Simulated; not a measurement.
# Structures of AlPt: which is lowest?

Plane-wave DFT with scalar-relativistic PAW potentials, cutoff 420 eV, Γ-centred meshes chosen by cell and gap, Gaussian smearing with energies taken to zero width. Every cell was relaxed (cell and atoms) in a run of its own, within the symmetry of its start. Functional: PBEsol.

Relaxed structures (starts from databases or built by putting these elements on another compound's sites):
A. P2_13, 8 atoms in the computed cell, a = 4.869 Å; sites (symmetry × multiplicity) Al .3. × 4, Pt .3. × 4; start: database
B. P4/mmm, 2 atoms in the computed cell, a = 3.015 Å, c = 3.152 Å; sites (symmetry × multiplicity) Al 4/mmm × 1, Pt 4/mmm × 1; start: built

**Question.** Rank them by energy. Could pressure change the order?

**Answer.**
```tsv
structure	group	E − E(lowest) (meV/atom)	V (Å³/atom)	gap on mesh (eV)
A	P2_13	0.0	14.42	0.00
B	P4/mmm	115	14.33	0.00
```

A is lowest, 115 meV/atom under B. The two lowest differ in volume by under 3 %, too little for a first-order estimate of what pressure does to that pair (other pairs aren't weighed here); with rigid cells even 3 % in favour of the higher one would need about 43 GPa. Other structures may lie lower than all of these, and vibrations aren't counted.

Spin-orbit coupling is left out, which matters for the bands of heavy elements.

Of two timed runs behind this (PBEsol cell relaxation; inputs of 2 to 8 atoms), the shorter took 84 s of wall time and the longer 2.1 min, on 1 to 2 threads of Arm Neoverse N1 (where recorded). Launch command of the longer: `dft run input.yaml --threads 2 --pin off --max-ram 5120MiB --backend cpu --events-out ev --progress --plain --runs-dir out`. Some hosts were shared with other jobs. The program was a development build.
